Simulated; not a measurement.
Crystal: Al2O3.

```xyz
10
Lattice="4.4335 -2.8699 0.0000 4.4335 2.8699 0.0000 -2.1886 0.0000 4.6579" Properties=species:S:1:pos:R:3 pbc="T T T"
Al    6.4838    0.5316    1.9514
Al    0.1946   -0.5316    2.7064
Al    5.3895   -0.5316    4.2804
Al    1.2889    0.5316    0.3775
O     1.7649   -0.6086    1.6533
O     3.8863   -2.6251    1.1645
O     6.0078   -0.6086    0.6756
O     4.9135    0.6086    3.0045
O     2.7921    2.6251    3.4934
O     0.6706    0.6086    3.9822
```

The cell comes from a database or a generator and needn't be the stable form of this composition.

| Item | Value |
| --- | --- |
| Program | unnamed code |
| Task | relaxation of cell and atoms |
| Functional | RPBE |
| Dispersion | D3(BJ) |
| Potentials or basis | built-in PAW |
| Cutoff | 420 eV (not typed: the program's choice for these potentials) |
| k mesh | 6 × 6 × 6 |
| Occupations | fermi-dirac, width 0.05 eV |
| Spin | no spin polarisation |

At the start: volume 11.85 Å³/atom.

Q: Where does the relaxation end?

A: It ends after 12 steps and the volume is 11.00 Å³/atom (-7.2 %); space group C2/c (No. 15, to 0.05 Å).

Step by step:
```
step  energy change (eV)  largest force (eV/Å)  volume (Å³)
   1              0.0000                0.2172       118.53
   2             -0.0980                0.1599       115.52
   3             -0.1528                0.1246       111.75
   4             -0.1591                0.0578       111.43
   5             -0.1667                0.0233       110.88
   6             -0.1678                0.0301       110.66
   7             -0.1678                0.0028       110.69
   8             -0.1503                0.0033       110.69
   9             -0.1532                0.0035       110.14
  10             -0.1512                0.0035       110.14
  11             -0.1516                0.0010       110.04
  12             -0.1512                0.0010       110.04
```

Final structure:
```yaml
crystal:
  lattice:
    - [4.28481, -2.84417, -0.09684]
    - [4.28481, 2.84417, -0.09684]
    - [-2.21690, 0.00000, 4.56498]
  atoms:
    - { symbol: Al, position: [0.73854, 0.92346, 0.41181] }
    - { symbol: Al, position: [0.26146, 0.07654, 0.58819] }
    - { symbol: Al, position: [0.92346, 0.73854, 0.91181] }
    - { symbol: Al, position: [0.07654, 0.26146, 0.08819] }
    - { symbol: O, position: [0.40104, 0.20039, 0.37610] }
    - { symbol: O, position: [0.94895, 0.05105, 0.25000] }
    - { symbol: O, position: [0.79961, 0.59896, 0.12390] }
    - { symbol: O, position: [0.59896, 0.79961, 0.62390] }
    - { symbol: O, position: [0.05105, 0.94895, 0.75000] }
    - { symbol: O, position: [0.20039, 0.40104, 0.87610] }
```

Caveat: the plane-wave basis is chosen anew once the cell has moved, so the energies of steps on either side of that aren't comparable; the pressure holds a Pulay correction of +0.6 GPa for the finite cutoff; the PAW data sets come from PBE, with cores solved anew for the run's functional, which leaves a small shift of forces and pressure.

Cost: the RPBE+D3(BJ) cell relaxation behind this (10 atoms in its input) took 55 s (wall time) on 4 threads of Arm Neoverse V2, with a peak memory of 0.56 GiB. The command was `dft run input.yaml --threads 4 --pin off --max-ram 11264MiB --backend cpu --events-out ev --progress --plain --runs-dir out`. The host was shared, so the time is rough. The program was a development build.
